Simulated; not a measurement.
The cell is COD entry 9008833, as deposited and not checked against the literature; nothing was relaxed. The listed cell was then made from it by scaling, straining or moving an atom.

An input for BAs: DFT, PBE, PAW with the program's default frozen-core files, scalar-relativistic.

```yaml
crystal:
  lattice:
    - [0.0, 2.3885, 2.3885]
    - [2.3885, 0.0, 2.3885]
    - [2.3885, 2.3885, 0.0]
  atoms:
    - { symbol: B, position: [0.0096688298, 0.0096688298, 0.0096688298] }
    - { symbol: As, position: [0.75, 0.75, 0.75] }
kpoints:
  mp_grid: { grid: [13, 13, 13] }
scf:
  occupations: { method: fermi_dirac, width: 0.05 }
hamiltonian:
  xc: pbe
  pseudopotentials: { kind: paw }
output:
  forces: true
  stress: true
  eigenvalues: true
  efg: { contact_densities: true }
```

The results part of the log:

```
SCF 1 converged in 6 iterations: F = -5012.052058 eV  dr2 = 1.59e-9
  greatest PAW one-centre occupation: 0.999 electrons in one spin orbital (limit 2), on the As atom at site 1 (counted from 0), in its partial waves of l = 2
SCF converged after 6 iterations
Free energy (F): -5012.052058 eV
Harris-Foulkes:  -5012.052058 eV  (|F-HF|=3.71e-10)
Internal energy: -5012.052047 eV  (E = F + TS)
E sigma→0 (E₀):  -5012.052052 eV
Entropy (-TS):   -0.000011 eV (-0.005 meV/atom)
Fermi energy:    11.982223 eV
--- Per-component energies (eV) ---
  E_band       = -210.393111
  E_kinetic    = 152.121016
  E_local      = -1694.324085  (includes V_loc(G=0)·N_el)
  E_nonlocal   = -657.776201
  E_hartree    = 940.151666
  E_xc         = -111.438023
  E_vxc        = -117.670628  (∫ρ·V_xc dr)
  E_paw        = -1915.293177  (= ΣΔE_a)
  E_vpaw       = 226.952454  (= ΣTr[D̂ρ^β])
  E_aug_tail   = 0.000006  (compensation charges beyond the density's cutoff)
  E_ewald      = -1725.493249
  E_smearing   = -0.000011  (= −TS)
  E_closure    = 0.000000  (closes the sum)
  Σ components = -5012.052058   (vs F -5012.052058, Δ=0.00e0)
--- Forces (eV/Å), atoms counted from 1 ---
  atom   1  B     -0.66873798    -0.66873798    -0.66873798
  atom   2  As     0.66873918     0.66873918     0.66873918
  max |Σ_I F_I| component: 1.20e-6 eV/Å
--- Stress (GPa, compression-positive) ---
        3.134532      -1.674707      -1.674707
       -1.674707       3.134532      -1.674707
       -1.674707      -1.674707       3.134532
  P = ⅓ Tr σ = 3.1345 GPa (31.345 kbar)
--- PAW observables at the nuclei: V_zz in 10²¹ V/m², potentials from the cell's mean, atoms counted from 1 ---
  atom   1  B  V_zz =    +0.142203   η = 0.0000   by run symmetry: allowed
            electrostatic potential = -326.798625 V   contact ρ = 486.302682 e/Å³
  atom   2  As V_zz =    +2.047162   η = 0.0000   by run symmetry: allowed
            electrostatic potential = -4516.284838 V   contact ρ = 235480.818342 e/Å³
--- Band table (eV; the first three rows and the last of 231) ---
  k-point 0: bands = ["-24.6932", "-24.6923", "-24.6923", "-24.6699", "-24.6699", "-4.2846", "10.8097", "10.8097", "11.7822", "13.9201", "14.6399", "14.6399", "15.7916"]
  k-point 1: bands = ["-24.6928", "-24.6921", "-24.6919", "-24.6699", "-24.6698", "-4.1871", "10.0054", "10.6302", "11.4854", "14.1668", "14.7667", "14.9007", "16.3396"]
  k-point 2: bands = ["-24.6919", "-24.6912", "-24.6908", "-24.6698", "-24.6695", "-3.8970", "8.3413", "10.2246", "10.9700", "14.3976", "14.9754", "15.5009", "17.5556"]
  k-point 230: bands = ["-24.6905", "-24.6856", "-24.6850", "-24.6688", "-24.6686", "-1.4547", "2.7350", "8.6011", "9.0844", "14.1106", "15.7205", "16.0743", "20.0954"]
```

Time and hardware: the run behind this (2 atoms in its input) took 14 s on one thread (processor not recorded). The program was a development build.
